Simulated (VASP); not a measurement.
Runs of VASP 6.6.1 on MgF2. Symmetry: Amm2, No. 38, orthorhombic system. The conventional cell has a = 3.245 Å, b = 2.831 Å, c = 6.991 Å, α = 90.00°, β = 90.00°, γ = 90.00°. Mg (site symmetry mm2) is surrounded by 7 F at 2.01 to 2.18 Å. F (site symmetry mm2) is surrounded by 3 Mg at 2.01 to 2.05 Å. F (site symmetry mm2) is surrounded by 4 Mg at 2.18 Å and 2 F at 2.45 Å. The cell comes from a database or a generator and needn't be the stable form of this composition.

```tsv
screening parameter	gap on the mesh (eV)	pressure (GPa)	largest force (eV/Å)
0.3	(a)	-4.2	0.05
0.4	7.33	(b)	0.05
0.1	8.26	(d)	0.05
0.6	6.90	-3.8	0.04
0.2	(c)	-4.3	0.05
0.15	8.07	-4.3	0.05
```

Alike in all rows: task single point; level HSE(alpha, omega); potentials or basis VASP PAW PBE potentials, release 64 (Mg, F); no spin polarisation; cell as given; k mesh 4 × 5 × 5; cutoff (eV) 520; smearing fermi-dirac 0.05 eV; the mesh is coarse, so values aren't converged.

**Question.** Fill in the values left out.

**Answer.** (a) 7.59; (b) -4.1; (c) 7.90; (d) -4.4.

Caveats: all runs use coarse meshes; the PAW data sets were made with another functional, which shifts forces and pressure a little; an odd mesh through Γ misses points on the zone boundary, where band edges often lie.

Runs at the PBE level aren't shown here.

Timing: 6 timed runs behind this (HSE(alpha single point; inputs of 3 atoms) needed 4.3 to 4.5 min of wall time each (median 4.3 min), on one MPI rank of Intel Xeon Platinum 8488C (Sapphire Rapids). Launch command: `mpirun -np 1 vasp_std > vasp.out`. The hosts were shared with other jobs.
